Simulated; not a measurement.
## Equilibrium volume of ZrC by functional

Space group Fm-3m (No. 225). a = 4.700 Å, b = 4.700 Å, c = 4.700 Å, α = 90.00°, β = 90.00°, γ = 90.00°
| atom | site | symmetry | x | y | z |
| --- | --- | --- | --- | --- | --- |
| Zr | 4b | m-3m | 0.5000 | 0.0000 | 0.0000 |
| C | 4a | m-3m | 0.0000 | 0.0000 | 0.0000 |

The runs use the primitive cell with vectors (0.000, 2.350, 2.350), (2.350, 0.000, 2.350), (2.350, 2.350, 0.000) Å, to which the k mesh refers.

The cell is a measured one (Crystallography Open Database entry 1562921); the temperature and pressure of the measurement aren't taken into account, and nothing was relaxed.

All-electron LAPW, scalar-relativistic.

The runs use a Γ-centred 15×15×15 k mesh, Fermi–Dirac smearing of 0.05 eV, basis error target 0.25 meV/atom, no spin polarisation.

With PBE, a Birch–Murnaghan fit over five volumes gives V0 = 13.05 Å³/atom, B0 = 222.0 GPa and B0′ = 4.05. At the listed cell (12.98 Å³/atom) the functionals give these pressures:

```csv
functional,P (GPa)
PBE,1.23
LDA,-8.60
PBEsol,-4.53
r²SCAN,1.67
```

(1) Taking the stiffness at this cell, B = B0 + B0′P = 227.0 GPa, to hold for all functionals, estimate each one's zero-pressure volume for this shape.

(2) A second r²SCAN run at V/V(cell) = 0.96 gives 12.13 GPa. Use both r²SCAN points to improve its estimate.

Results:

(1) Murnaghan's form from the cell, V0 = V (1 − B0′P/B)^(−1/B0′), gives LDA 12.53, PBEsol 12.73, r²SCAN 13.08 Å³/atom, against 13.05 for PBE; in length, LDA -1.3 %, PBEsol -0.8 %, r²SCAN +0.1 % from PBE. Each functional's own stiffness differs, by 20 to 30 % at times, and the shifts of volume are uncertain by as much.

(2) The mean modulus over that step is −ΔP/Δln V = 256 GPa. A Murnaghan curve with the same B0′ through both points has B0 = 229 GPa and V0 = 13.08 Å³/atom, which confirms the first estimate of 13.08.

Timing: 16 timed runs behind this (inputs of 2 atoms) took 13 to 26 s of wall time each (median 19 s), on one thread of Intel Xeon Platinum 8488C (Sapphire Rapids), where recorded. Some hosts were shared, so the times are rough. The program was a development build.
